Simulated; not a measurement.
Input of a run:

File input:

```
crystal:
  lattice:
    - [1.705, 0.984382209, 8.8866666667]
    - [-1.705, 0.984382209, 8.8866666667]
    - [0.0, -1.9687644179, 8.8866666667]
  atoms:
    - { symbol: Zr, position: [0.8724, 0.8724, 0.8724] }
    - { symbol: Zr, position: [0.1276, 0.1276, 0.1276] }
    - { symbol: Cl, position: [0.6292, 0.6292, 0.6292] }
    - { symbol: Cl, position: [0.3708, 0.3708, 0.3708] }
hamiltonian:
  xc: { exchange: pbe, correlation: pbe, exx: { coeff: 0.5, omega: 0.2 } }
  pseudopotentials: { kind: paw }
kpoints:
  mp_grid: { grid: [5, 5, 5] }
scf:
  occupations: { method: fermi_dirac, width: 0.05 }
output:
  forces: true
  stress: true
  eigenvalues: true
```

Problem. Estimate the band gap on the k mesh.

Solution. None (metal or under the smearing width).

Problem. Predict the pressure.

Solution. -2.3 GPa.

Problem. What does it give for the largest force?

Solution. 6.477 eV/Å.

Forces in eV/Å, atoms in the order of the input:
```
Zr   0.000  0.000  6.477
Zr   0.000  0.000 -6.477
Cl   0.000  0.000 -5.122
Cl   0.000  0.000  5.122
```

Caveat: the k mesh is coarse (spacing up to 0.43 Å⁻¹), so the values aren't converged, least of all with exact exchange; the PAW data sets come from PBE, with cores solved anew for the run's functional, which leaves a small shift of forces and pressure; forces of over 1 eV/Å show positions far from the minimum, so gaps and moduli don't describe the material at rest; the thresholds are loose for stress.

A run of the calculation behind this (4 atoms in its input) took 53 s of wall time on 2 threads of Arm Neoverse V2, with a peak memory of 2 GiB. The command was `dft run input.yaml --threads 2 --pin off --max-ram 5632MiB --backend cpu --events-out ev --progress --plain --runs-dir out`. The host was shared, so the time is rough. The program was a development build.
